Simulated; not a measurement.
# Cs$_{3}$AlF$_{6}$: reading a single point

```
CELL_PARAMETERS angstrom
0.00000 4.61705 4.61705
4.61705 0.00000 4.61705
4.61705 4.61705 0.00000
ATOMIC_POSITIONS crystal
Cs 0.75000 0.75000 0.75000
Cs 0.25000 0.25000 0.25000
Cs 0.00000 0.00000 0.00000
Al 0.50000 0.50000 0.50000
F 0.30670 0.69330 0.69330
F 0.69330 0.30670 0.69330
F 0.69330 0.30670 0.30670
F 0.30670 0.69330 0.30670
F 0.69330 0.69330 0.30670
F 0.30670 0.30670 0.69330
```

The numbers come from plane-wave PAW DFT: r2SCAN, no spin polarisation, 500 eV, 5×5×5 Γ-centred k points, fermi-dirac occupations (width 0.1 eV). Nothing was relaxed.

- Forces: The largest is on F5 (and as large on other atoms): 0.71 eV/Å, components (0.71, 0.00, 0.00). It makes 180° with the line to a nearest neighbour, Al4 at 1.78 Å, pointing away from it.
- Stress: The pressure is 1.7 GPa (compression positive), so with the atoms held at these fractions the cell would first expand.
- Formation energy: -3.40 eV an atom against the elements' usual phases (free molecules for gases, crystals otherwise, with no correction for O₂ or N₂), so it is bound against them; other compounds may still compete. Relaxing would lower it.
- Electronic structure: The gap is 7.35 eV, direct at the points sampled.
- Charges: Bader charges in e: Cs +0.92, Al +2.64, F -0.90. In the mean Al gives up most and F takes most.

Origin: a database entry at a rescaled volume.

Timing: the run behind this (10 atoms in its input) took 78 s of wall time on one thread (processor not recorded). The program was a development build.
